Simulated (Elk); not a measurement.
## HoIr: Fourier components of the all-electron density

```xyz
2
Lattice="3.3899 0.0000 0.0000 0.0000 3.3899 0.0000 0.0000 0.0000 3.3899" Properties=species:S:1:pos:R:3 pbc="T T T"
Ho    0.0000    0.0000    0.0000
Ir    1.6950    1.6950    1.6950
```

Atom numbers follow the list: Ho1, Ir2.

Structure from Materials Project entry mp-11476 (possibly hypothetical), not relaxed further.

Where the f shell is localised, expect the real compound to differ from this run without U.

Runs of this kind can end on a higher state of the open shell or of the magnetic order, so this needn't be the ground state of the method.

No spin–orbit coupling, which matters for the heavy atoms here.

Method: Elk 11.2.3 with local patches, DFT, PBE, all-electron APW+lo, Dirac cores, scalar-relativistic bands.

The runs use a Γ-centred 10×10×10 k mesh, Fermi–Dirac smearing of 0.0272 eV, R·Kmax = 8 on the mean sphere radius, lmax = 10, spin-polarised from start moments Ho1 up, ending with a cell moment of 3.71 μB; no run of a second program bears this one out, and levels, gaps and moments can depend on Elk's basis and start.

|F| is in electrons for the cell listed above (2 atoms), for atoms at rest (no thermal factor, no anomalous dispersion); h k l refer to that cell's reciprocal vectors, one member of each set of equal d and |F|.

| h k l | count | d (Å) | sin θ/λ (1/Å) | F modulus (e) |
| --- | --- | --- | --- | --- |
| 1 0 0 | 6 | 3.3899 | 0.147 | 10.01 |
| 1 -1 0 | 12 | 2.3971 | 0.209 | ? |
| 1 1 1 | 8 | 1.9572 | 0.255 | 8.79 |
| 0 0 2 | 6 | 1.6950 | 0.295 | 107.24 |
| 1 2 0 | 24 | 1.5160 | 0.330 | 8.54 |
| 1 -2 1 | 24 | 1.3839 | 0.361 | 98.84 |
| 0 2 -2 | 12 | 1.1985 | 0.417 | 92.22 |
| 0 3 0 | 6 | 1.1300 | 0.442 | 8.04 |
| 1 -2 2 | 24 | 1.1300 | 0.442 | 8.15 |
| 3 1 0 | 24 | 1.0720 | 0.466 | 86.82 |
| 1 -3 1 | 24 | 1.0221 | 0.489 | 7.88 |
| 2 -2 -2 | 8 | 0.9786 | 0.511 | 82.61 |
| 3 -2 0 | 24 | 0.9402 | 0.532 | ? |
| 3 -1 -2 | 48 | 0.9060 | 0.552 | 78.73 |
| 0 4 0 | 6 | 0.8475 | 0.590 | 75.30 |
| 2 -2 -3 | 24 | 0.8222 | 0.608 | 7.27 |
| 4 -1 0 | 24 | 0.8222 | 0.608 | 7.24 |
| 1 1 4 | 24 | 0.7990 | 0.626 | 72.43 |
| 3 0 3 | 12 | 0.7990 | 0.626 | 72.46 |
| 1 3 -3 | 24 | 0.7777 | 0.643 | ? |
| 0 2 4 | 24 | 0.7580 | 0.660 | 69.82 |
| 1 4 -2 | 48 | 0.7397 | 0.676 | 6.95 |
| 3 2 3 | 24 | 0.7227 | 0.692 | 67.61 |
| 4 2 2 | 24 | 0.6920 | 0.723 | 65.38 |
| 3 0 4 | 24 | 0.6780 | 0.737 | 6.70 |
| 5 0 0 | 6 | 0.6780 | 0.737 | 6.57 |
| 1 3 4 | 48 | 0.6648 | 0.752 | 63.32 |
| 5 0 -1 | 24 | 0.6648 | 0.752 | 63.27 |
| 3 -3 3 | 8 | 0.6524 | 0.766 | 6.38 |
| 5 1 -1 | 24 | 0.6524 | 0.766 | 6.46 |

**Question.** Fill in the row 1 3 -3.

**Answer.** |F| = 7.14 e.

**Question.** Fill in the row 1 -1 0.

**Answer.** |F| = 119.58 e.

**Question.** Fill in the row 3 -2 0.

**Answer.** |F| = 7.71 e.

**Question.** What is F(000)?

**Answer.** The number of electrons in the cell, 144.

The Elk run behind this (2 atoms in its input) needed 9.9 min (wall time) on one thread (processor not recorded).
